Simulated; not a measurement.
**Ta3Sn: settings compared**

input.yaml:

```yaml
crystal:
  lattice:
    - [5.268021, 0.0, 0.0]
    - [0.0, 5.268021, 0.0]
    - [0.0, 0.0, 5.268021]
  atoms:
    - { symbol: Sn, position: [0.0, 0.0, 0.0] }
    - { symbol: Sn, position: [0.5, 0.5, 0.5] }
    - { symbol: Ta, position: [0.25, 0.0, 0.5] }
    - { symbol: Ta, position: [0.5, 0.75, 0.0] }
    - { symbol: Ta, position: [0.75, 0.0, 0.5] }
    - { symbol: Ta, position: [0.5, 0.25, 0.0] }
    - { symbol: Ta, position: [0.0, 0.5, 0.75] }
    - { symbol: Ta, position: [0.0, 0.5, 0.25] }
  symmetry: { tolerance: 0.0003 }
kpoints:
  mp_grid: { grid: [4, 4, 4], shift: [0, 0, 0] }
magnetization:
  spin_polarized: false
scf:
  occupations: { method: fermi_dirac }
hamiltonian:
  pseudopotentials: { kind: paw }
  xc: pbesol
basis:
  ecutwfc: 420
output:
  forces: true
  stress: true
  eigenvalues: true
  write_density: true
  write_potential: true
  elf: true
  volumetric_format: npy
```

Launch command:

```bash
dft run input.yaml --threads 1 --pin off --max-ram 2560MiB --backend cpu --events-out ev --progress --plain --runs-dir out
```

Origin of the cell: a database entry, scaled a little.

The smearing width isn't typed, so it takes its default of 0.1 eV.

Output of this run (shortened):

```
Pseudopotentials: kind: paw
Pseudopotential: Sn, paw, valence charge 14, recommended cutoff 420 eV (normal), Sn.paw
Pseudopotential: Ta, paw, valence charge 13, recommended cutoff 420 eV (normal), Ta.paw
Functional definition: PBEsol
  exchange = pbesol_x
  correlation = pbesol_c
Crystal: 8 atoms, lattice volume = 146.198 Å³
Basis set: ecut = 420 eV, 2897 PW (Γ), exchange–correlation on 72×72×72 points (8 copies of the dense FFT grid, shifted against one another)
Bands: 64, of which v1, the nominal top of the filled ones, is band 53 counted from 1 (52 counted from 0)
Symmetry: 48 space group operations
Space group: Pm-3n (ITA 223), of the structure as read, at distance tolerance 1.6e-3 Å
k-points: 10 of 64
[… 4 lines left out …]
Initial density: superposition of atomic densities (neutral atoms: chi_scale 0, normalization atom), corrected by the library's trained network
Functional: x = pbesol(κ = 0.804, μ = 0.123457), c = pbesol(β = 0.046)
SCF iter   1: F=—  HF=-70739.398632 eV  Δρ=6.34e-3  dr2=6.25e-2  defer=5
SCF iter   2: F=—  HF=-70739.382515 eV  Δρ=3.58e-3  dr2=2.13e-2  defer=3
SCF iter   3: F=—  HF=-70739.374605 eV  Δρ=3.98e-4  dr2=2.30e-4  defer=3
SCF iter   4: F=—  HF=-70739.374559 eV  Δρ=1.41e-4  dr2=2.16e-5  defer=3
SCF iter   5: F=—  HF=-70739.374694 eV  Δρ=1.74e-5  dr2=6.79e-7  defer=3
SCF iter   6: F=-70739.374694 eV  HF=-70739.374694 eV  Δρ=3.58e-6  dr2=1.85e-8
SCF 1 converged in 6 iterations: F = -70739.374694 eV  dr2 = 1.85e-8
SCF converged after 6 iterations
Free energy (F): -70739.374694 eV
Harris-Foulkes:  -70739.374694 eV  (|F-HF|=1.04e-8)
Internal energy: -70739.107587 eV  (E = F + TS)
E sigma→0 (E₀):  -70739.241141 eV
Entropy (-TS):   -0.267107 eV (-33.388 meV/atom)
Fermi energy:    18.071385 eV
--- Per-component energies (eV) ---
  E_band       = -646.233549
  E_kinetic    = 2581.688306
  E_local      = -4486.207631  (includes V_loc(G=0)·N_el)
  E_nonlocal   = 45.817211
  E_hartree    = 2024.379808
  E_xc         = -2062.408601
  E_vxc        = -1420.310473  (∫ρ·V_xc dr)
  E_paw        = -57775.129254  (= ΣΔE_a)
  E_vpaw       = -1415.985565  (= ΣTr[D̂ρ^β])
  E_aug_tail   = 0.000765  (compensation charges beyond the density's cutoff)
  E_ewald      = -11069.099750
  E_core_change = 1.851558  (= ΣΔE_core)
  E_smearing   = -0.267107  (= −TS)
  Σ components = -70739.374694   (vs F -70739.374694, Δ=0.00e0)
--- Forces (eV/Å), atoms counted from 1 ---
  atom   1  Sn     0.000000     0.000000    -0.000000
  atom   2  Sn     0.000000    -0.000000    -0.000000
  atom   3  Ta     0.000000    -0.000000     0.000000
  atom   4  Ta     0.000000    -0.000000     0.000000
  atom   5  Ta     0.000000     0.000000     0.000000
  atom   6  Ta    -0.000000    -0.000000     0.000000
  atom   7  Ta    -0.000000     0.000000     0.000000
  atom   8  Ta    -0.000000    -0.000000    -0.000000
  max |Σ_I F_I| component: 6.51e-18 eV/Å
--- Stress (GPa, compression-positive) ---
       -0.975482       0.000000       0.000000
        0.000000      -0.975482       0.000000
        0.000000       0.000000      -0.975482
  P = ⅓ Tr σ = -0.9755 GPa (-9.755 kbar)
```

The same input was run again with these changes:

1. `scf.mixing.preconditioner` default → resta; `kpoints.mp_grid.grid` [4, 4, 4] → [5, 5, 5]; `scf.lower_state_search` default → light
2. `magnetization` { spin_polarized: false } → { spin_polarized: true } (starts: random); `scf.occupations.width` default → 0.005; typed moments: Sn1 -1, Sn2 4, Ta3 4, Ta4 4, Ta5 -1, Ta6 -4, Ta7 -0.5, Ta8 -0.5
3. `scf.algorithm` default → direct_min; `basis.ecutwfc` 420 → "700 eV"; `scf.mixing.preconditioner` default → kerker_dos
4. `ENCUT` default → 400; `scf.max_iter` default → 60

| run | end | SCF iterations | P (GPa) | max force component (eV/Å) | moment (μB) | ΔE(σ→0) (meV/atom) |
| --- | --- | --- | --- | --- | --- | --- |
| base | converged | 6 | -0.98 | 0.000 | – | 0 |
| 1 | converged | 6 | -0.71 | 0.000 | – | 6.06 |
| 2 | converged | 13 | -0.79 | 0.000 | 0.34 | 4.54 |
| 3 | converged | 6 | -0.99 | 0.000 | – | -1.19 |
| 4 | input refused | 0 | – | – | – | – |

Energies are compared only where functional, datasets, charge and starting cell are the same.

Caveats of the base run: no moments, though an odd count or open d shells may carry them; no spin-orbit coupling, though heavy elements are present.

Run 2: a starting moment was lost; typed moments were cut to what the open shells hold.

Time of the base run: 3.6 s on 1 thread of AMD EPYC 9R45 96-Core Processor (Zen 5), with other jobs on the host, peak memory 0.45 GiB, from the program's own first density.
